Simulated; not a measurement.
**Structures of ZrBrN: which is lowest?**

Plane-wave DFT with scalar-relativistic PAW potentials, cutoff 420 eV, Γ-centred meshes chosen by cell and gap, Gaussian smearing with energies taken to zero width. Every cell was relaxed (cell and atoms) in a run of its own, within the symmetry of its start. Functional: PBE+D3(BJ).

Relaxed structures (starts from databases or built by putting these elements on another compound's sites):
A. Pmmn, 6 atoms in the computed cell, a = 3.602 Å, b = 4.108 Å, c = 8.676 Å; sites (symmetry × multiplicity) Zr mm2 × 2, Br mm2 × 2, N mm2 × 2; start: database
B. R-3m, 6 atoms in the computed cell, a = 3.635 Å, c = 29.276 Å; sites (symmetry × multiplicity) Zr 3m × 6, Br 3m × 6, N 3m × 6; start: database

**Question.** Rank them by energy. Could pressure change the order?

**Answer.**
| structure | group | E − E(lowest) (meV/atom) | V (Å³/atom) | gap on mesh (eV) |
| --- | --- | --- | --- | --- |
| B | R-3m | 0.0 | 18.61 | 1.44 |
| A | Pmmn | 52 | 21.40 | 1.81 |

B is lowest, 52 meV/atom under A. The lowest is also the densest of these, so pressure wouldn't bring one of the others in at first order. Other structures may lie lower than all of these, and vibrations aren't counted.

Of two timed runs behind this (PBE+D3(BJ) cell relaxation; inputs of 6 atoms), the shorter needed 15 s of wall time and the longer 81 s, on 1 to 2 threads of Intel Xeon Platinum 8488C (Sapphire Rapids), where recorded. Some hosts were shared with other jobs. The program was a development build.
